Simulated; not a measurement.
The system is LaSb.

```
La Sb
1.0
     0.00000    3.24500    3.24500
     3.24500    0.00000    3.24500
     3.24500    3.24500    0.00000
La Sb
1 1
Cartesian
  0.0000 0.0000 0.0000
  3.2450 3.2450 3.2450
```

Base run:

```yaml
Program: an electronic-structure code
Functional: PBEsol
Potentials_or_basis: built-in PAW
Cutoff: "420 eV (not typed: the program's choice for these potentials)"
k_mesh: 5 × 5 × 5
Occupations: fermi-dirac, width 0.05 eV
Spin: spin-orbit coupling, no magnetisation
```

Its results: band gap on the k mesh none (metal or under the smearing width); pressure -1.1 GPa.

Q: After a change of settings the same cell gave: band gap on the k mesh none (metal or under the smearing width); pressure -2.4 GPa. Which change was it?
A. functional from PBEsol to LDA
B. functional from PBEsol to r2SCAN; cutoff from 420 eV (not typed: the program's choice for these potentials) to 500 eV (not typed: the program's choice for these potentials)
C. k mesh from 5 × 5 × 5 to 7 × 7 × 7; spin from spin-orbit coupling, no magnetisation to no spin polarisation; potential files from those of the base run to others of the same set

A: A.

LDA binds more tightly than PBEsol, so the same cell stands under less pressure.

Caveats: the PAW data sets come from PBE, with cores solved anew for the run's functional, which leaves a small shift of forces and pressure.

Runs at the PBE level aren't shown here.

Wall time of the runs with 2 atoms in the input: PBEsol band structure, 2.4 s; LDA band structure with spin-orbit coupling, 17 s; PBEsol band structure with spin-orbit coupling, 30 s; r2SCAN band structure with spin-orbit coupling, 3.3 min. They ran on 2 threads of AMD EPYC 7571 or Intel Xeon Platinum 8488C (Sapphire Rapids). Each time covers all that its run computed. The hosts were shared with other jobs. The program was a development build.
